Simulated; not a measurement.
The system is VRu.

```
Ru V
1.0
     2.99000    0.00000    0.00000
     0.00000    2.99000    0.00000
     0.00000    0.00000    2.99000
Ru V
1 1
Direct
  0.00000 0.00000 0.00000
  0.50000 0.50000 0.50000
```

Base run:

```yaml
Program: an electronic-structure code
Functional: LDA
Potentials_or_basis: built-in PAW
Cutoff: "420 eV (not typed: the program's choice for these potentials)"
k_mesh: 7 × 7 × 7
Occupations: fermi-dirac, width 0.05 eV
Spin: collinear spin, ferromagnetic start
Starting_moments: "[1.0, 2.0] μB"
Hubbard_terms: Ru d U = 5 eV, V d U = 5 eV
```

Its results: band gap on the k mesh none (metal or under the smearing width); pressure 17.2 GPa; net moment 1.37 μB per cell.

The run is repeated on the same cell with these changes: hubbard terms from Ru d U = 5 eV, V d U = 5 eV to none; hubbard projectors from ortho-atomic (the default) to none. What comes out?

Band gap on the k mesh none (metal or under the smearing width); pressure -11.3 GPa; net moment 0.00 μB per cell.

Caveats: the PAW data sets come from PBE, with cores solved anew for the run's functional, which leaves a small shift of forces and pressure; the starting moments weren't kept; the magnetic or orbital state may not be the lowest (some runs); the U is typed as a test and isn't derived for this compound (some runs).

Wall times with 2 atoms in the input: LDA band structure, 2.6 s; LDA+U single point, 3.1 s. They ran on 2 threads of Arm Neoverse V2. Launch command: `dft run input.yaml --threads 2 --pin off --max-ram 5632MiB --backend cpu --events-out ev --progress --plain --runs-dir out`. The times give a sense of scale, and aren't a controlled comparison. The hosts were shared, so the times are rough. The program was a development build.
